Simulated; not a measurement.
Starting structure, B put above a Ti atom that lies 2.0 Å under the outermost one (TiAl$_{2}$, Cmmm (No. 65), (0 1 0) face):

```
CELL_PARAMETERS angstrom
3.93327 0.00000 0.00000
0.00000 4.00775 0.00000
0.00000 0.00000 25.07474
ATOMIC_POSITIONS crystal
Al 0.50000 0.00000 0.33899
Al 0.00000 0.50000 0.33899
Ti 0.00000 0.00000 0.41458
Al 0.50000 0.50000 0.42277
Al 0.00000 0.50000 0.49921
Ti 0.50000 0.00000 0.50588
Al 0.00000 0.00000 0.58365
Al 0.50000 0.50000 0.58382
B 0.50000 0.00000 0.60695
```

The calculation used an electronic-structure code, DFT PBE, scalar-relativistic, plane waves, PAW. Plane waves to 420 eV, a k mesh through Γ of 7×7×1 on the computed 9-atom cell and Gaussian smearing (0.10 eV); no spin polarisation. A dipole correction removes the field between periodic images along c.

Atoms 1, 2, 3, 4 (counted from 1) are held. The cell is fixed. Force threshold 0.03 eV/Å.

Q: Where does it end?

A: The energy falls by 0.062 eV in 5 steps, to:

```xyz
9
Lattice="3.9333 0.0000 0.0000 0.0000 4.0077 0.0000 0.0000 0.0000 25.0747" Properties=species:S:1:pos:R:3 pbc="T T T"
Al    1.9666    0.0000    8.5000
Al    0.0000    2.0039    8.5000
Ti    0.0000    0.0000   10.3956
Al    1.9666    2.0039   10.6007
Al    0.0000    2.0039   12.4963
Ti    1.9666    0.0000   12.6546
Al    0.0000    0.0000   14.7157
Al    1.9666    2.0039   14.7403
B     1.9666    0.0000   15.2012
```

The end is the local minimum or symmetric point that this start leads to. The slab is only 6.1 Å thick, so the energy isn't converged with thickness.

Cost: 1 run of about 0.93 core-minutes, on Intel Xeon 6975P-C (Granite Rapids) (shared hosts).